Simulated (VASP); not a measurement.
Set up this calculation in VASP 6.6.1, as the native input.

```yaml
Task: optical spectrum
Functional: revTPSS
Potentials_or_basis: VASP PAW PBE potentials, release 64 (Ta_pv, C)
Cutoff: 520 eV
k_mesh: 6 × 6 × 6
Occupations: gaussian, width 0.05 eV
Spin: no spin polarisation
Further_INCAR_settings: ALGO = Normal; EDIFF = 1e-06; NBANDS = 54
```

The structure of TaC lies in TaC.cif:

```cif
data_TaC
_cell_length_a 4.44600000
_cell_length_b 4.44600000
_cell_length_c 4.44600000
_cell_angle_alpha 90.00000000
_cell_angle_beta 90.00000000
_cell_angle_gamma 90.00000000
_space_group_name_H-M_alt 'Fm-3m'
_space_group_name_Hall '-F 4 2 3'
_space_group_IT_number 225
loop_
_space_group_symop_operation_xyz
'x,y,z'
'-x,-y,-z'
'-y,x,z'
'y,-x,-z'
'-x,-y,z'
'x,y,-z'
'y,-x,z'
'-y,x,-z'
'x,-y,-z'
'-x,y,z'
'-y,-x,-z'
'y,x,z'
'-x,y,-z'
'x,-y,z'
'y,x,-z'
'-y,-x,z'
'z,x,y'
'-z,-x,-y'
'z,-y,x'
'-z,y,-x'
'z,-x,-y'
'-z,x,y'
'z,y,-x'
'-z,-y,x'
'-z,x,-y'
'z,-x,y'
'-z,-y,-x'
'z,y,x'
'-z,-x,y'
'z,x,-y'
'-z,y,x'
'z,-y,-x'
'y,z,x'
'-y,-z,-x'
'x,z,-y'
'-x,-z,y'
'-y,z,-x'
'y,-z,x'
'-x,z,y'
'x,-z,-y'
'-y,-z,x'
'y,z,-x'
'-x,-z,-y'
'x,z,y'
'y,-z,-x'
'-y,z,x'
'x,-z,y'
'-x,z,-y'
'x,y+1/2,z+1/2'
'-x,-y+1/2,-z+1/2'
'-y,x+1/2,z+1/2'
'y,-x+1/2,-z+1/2'
'-x,-y+1/2,z+1/2'
'x,y+1/2,-z+1/2'
'y,-x+1/2,z+1/2'
'-y,x+1/2,-z+1/2'
'x,-y+1/2,-z+1/2'
'-x,y+1/2,z+1/2'
'-y,-x+1/2,-z+1/2'
'y,x+1/2,z+1/2'
'-x,y+1/2,-z+1/2'
'x,-y+1/2,z+1/2'
'y,x+1/2,-z+1/2'
'-y,-x+1/2,z+1/2'
'z,x+1/2,y+1/2'
'-z,-x+1/2,-y+1/2'
'z,-y+1/2,x+1/2'
'-z,y+1/2,-x+1/2'
'z,-x+1/2,-y+1/2'
'-z,x+1/2,y+1/2'
'z,y+1/2,-x+1/2'
'-z,-y+1/2,x+1/2'
'-z,x+1/2,-y+1/2'
'z,-x+1/2,y+1/2'
'-z,-y+1/2,-x+1/2'
'z,y+1/2,x+1/2'
'-z,-x+1/2,y+1/2'
'z,x+1/2,-y+1/2'
'-z,y+1/2,x+1/2'
'z,-y+1/2,-x+1/2'
'y,z+1/2,x+1/2'
'-y,-z+1/2,-x+1/2'
'x,z+1/2,-y+1/2'
'-x,-z+1/2,y+1/2'
'-y,z+1/2,-x+1/2'
'y,-z+1/2,x+1/2'
'-x,z+1/2,y+1/2'
'x,-z+1/2,-y+1/2'
'-y,-z+1/2,x+1/2'
'y,z+1/2,-x+1/2'
'-x,-z+1/2,-y+1/2'
'x,z+1/2,y+1/2'
'y,-z+1/2,-x+1/2'
'-y,z+1/2,x+1/2'
'x,-z+1/2,y+1/2'
'-x,z+1/2,-y+1/2'
'x+1/2,y,z+1/2'
'-x+1/2,-y,-z+1/2'
'-y+1/2,x,z+1/2'
'y+1/2,-x,-z+1/2'
'-x+1/2,-y,z+1/2'
'x+1/2,y,-z+1/2'
'y+1/2,-x,z+1/2'
'-y+1/2,x,-z+1/2'
'x+1/2,-y,-z+1/2'
'-x+1/2,y,z+1/2'
'-y+1/2,-x,-z+1/2'
'y+1/2,x,z+1/2'
'-x+1/2,y,-z+1/2'
'x+1/2,-y,z+1/2'
'y+1/2,x,-z+1/2'
'-y+1/2,-x,z+1/2'
'z+1/2,x,y+1/2'
'-z+1/2,-x,-y+1/2'
'z+1/2,-y,x+1/2'
'-z+1/2,y,-x+1/2'
'z+1/2,-x,-y+1/2'
'-z+1/2,x,y+1/2'
'z+1/2,y,-x+1/2'
'-z+1/2,-y,x+1/2'
'-z+1/2,x,-y+1/2'
'z+1/2,-x,y+1/2'
'-z+1/2,-y,-x+1/2'
'z+1/2,y,x+1/2'
'-z+1/2,-x,y+1/2'
'z+1/2,x,-y+1/2'
'-z+1/2,y,x+1/2'
'z+1/2,-y,-x+1/2'
'y+1/2,z,x+1/2'
'-y+1/2,-z,-x+1/2'
'x+1/2,z,-y+1/2'
'-x+1/2,-z,y+1/2'
'-y+1/2,z,-x+1/2'
'y+1/2,-z,x+1/2'
'-x+1/2,z,y+1/2'
'x+1/2,-z,-y+1/2'
'-y+1/2,-z,x+1/2'
'y+1/2,z,-x+1/2'
'-x+1/2,-z,-y+1/2'
'x+1/2,z,y+1/2'
'y+1/2,-z,-x+1/2'
'-y+1/2,z,x+1/2'
'x+1/2,-z,y+1/2'
'-x+1/2,z,-y+1/2'
'x+1/2,y+1/2,z'
'-x+1/2,-y+1/2,-z'
'-y+1/2,x+1/2,z'
'y+1/2,-x+1/2,-z'
'-x+1/2,-y+1/2,z'
'x+1/2,y+1/2,-z'
'y+1/2,-x+1/2,z'
'-y+1/2,x+1/2,-z'
'x+1/2,-y+1/2,-z'
'-x+1/2,y+1/2,z'
'-y+1/2,-x+1/2,-z'
'y+1/2,x+1/2,z'
'-x+1/2,y+1/2,-z'
'x+1/2,-y+1/2,z'
'y+1/2,x+1/2,-z'
'-y+1/2,-x+1/2,z'
'z+1/2,x+1/2,y'
'-z+1/2,-x+1/2,-y'
'z+1/2,-y+1/2,x'
'-z+1/2,y+1/2,-x'
'z+1/2,-x+1/2,-y'
'-z+1/2,x+1/2,y'
'z+1/2,y+1/2,-x'
'-z+1/2,-y+1/2,x'
'-z+1/2,x+1/2,-y'
'z+1/2,-x+1/2,y'
'-z+1/2,-y+1/2,-x'
'z+1/2,y+1/2,x'
'-z+1/2,-x+1/2,y'
'z+1/2,x+1/2,-y'
'-z+1/2,y+1/2,x'
'z+1/2,-y+1/2,-x'
'y+1/2,z+1/2,x'
'-y+1/2,-z+1/2,-x'
'x+1/2,z+1/2,-y'
'-x+1/2,-z+1/2,y'
'-y+1/2,z+1/2,-x'
'y+1/2,-z+1/2,x'
'-x+1/2,z+1/2,y'
'x+1/2,-z+1/2,-y'
'-y+1/2,-z+1/2,x'
'y+1/2,z+1/2,-x'
'-x+1/2,-z+1/2,-y'
'x+1/2,z+1/2,y'
'y+1/2,-z+1/2,-x'
'-y+1/2,z+1/2,x'
'x+1/2,-z+1/2,y'
'-x+1/2,z+1/2,-y'
loop_
_atom_site_label
_atom_site_type_symbol
_atom_site_symmetry_multiplicity
_atom_site_Wyckoff_symbol
_atom_site_fract_x
_atom_site_fract_y
_atom_site_fract_z
_atom_site_occupancy
Ta1 Ta 4 a 0.0000000000 0.0000000000 0.0000000000 1
C1 C 4 b 0.5000000000 0.0000000000 0.0000000000 1
```

The structure of TaC lies in POSCAR:

```
Ta C 
 1.0000000000000000
     4.4459999999999997    0.0000000000000000    0.0000000000000000
     0.0000000000000000    4.4459999999999997    0.0000000000000000
     0.0000000000000000    0.0000000000000000    4.4459999999999997
 Ta  C  
   4   4
Cartesian
  0.0000000000000000  0.0000000000000000  0.0000000000000000
  0.0000000000000000  2.2229999999999999  2.2229999999999999
  2.2229999999999999  0.0000000000000000  2.2229999999999999
  2.2229999999999999  2.2229999999999999  0.0000000000000000
  2.2229999999999999  0.0000000000000000  0.0000000000000000
  0.0000000000000000  2.2229999999999999  0.0000000000000000
  0.0000000000000000  0.0000000000000000  2.2229999999999999
  2.2229999999999999  2.2229999999999999  2.2229999999999999
```

These files were run (other wordings do the same):

INCAR

```
SYSTEM = TaC
PREC = Accurate
ENCUT = 520
EDIFF = 1E-6
ISMEAR = 0
SIGMA = 0.05
LREAL = .False.
LASPH = .True.
NELM = 100
ALGO = Normal
ISIF = 2
LWAVE = .False.
LCHARG = .False.
METAGGA = RTPSS
LMIXTAU = .True.
LOPTICS = .True.
NBANDS = 54
NEDOS = 2000
CSHIFT = 0.1
```

KPOINTS

```
Automatic mesh
0
Gamma
  6 6 6
  0 0 0
```

Potentials or basis: VASP PAW PBE potentials, release 64 (Ta_pv, C).

Launch:

```bash
$ ase convert -i cif -o vasp TaC.cif POSCAR
$ cat potpaw_PBE.64/Ta_pv/POTCAR potpaw_PBE.64/C/POTCAR > POTCAR
$ mpirun -np 1 vasp_std > vasp.out
```

Results of the run:

```
Pressure               : 2.3 GPa
Band gap on the k mesh : none (metal or under the smearing width)
```

Caveat: spectra need much finer meshes, so this one isn't converged; independent-particle spectra lack excitons; the intraband (Drude) part of a metal's response may be missing; the PAW data sets were made with another functional, which shifts forces and pressure a little.

Wall time 2.7 min on 1 thread of Intel(R) Xeon(R) 6975P-C (Granite Rapids), on a shared host, peak memory 0.32 GiB.
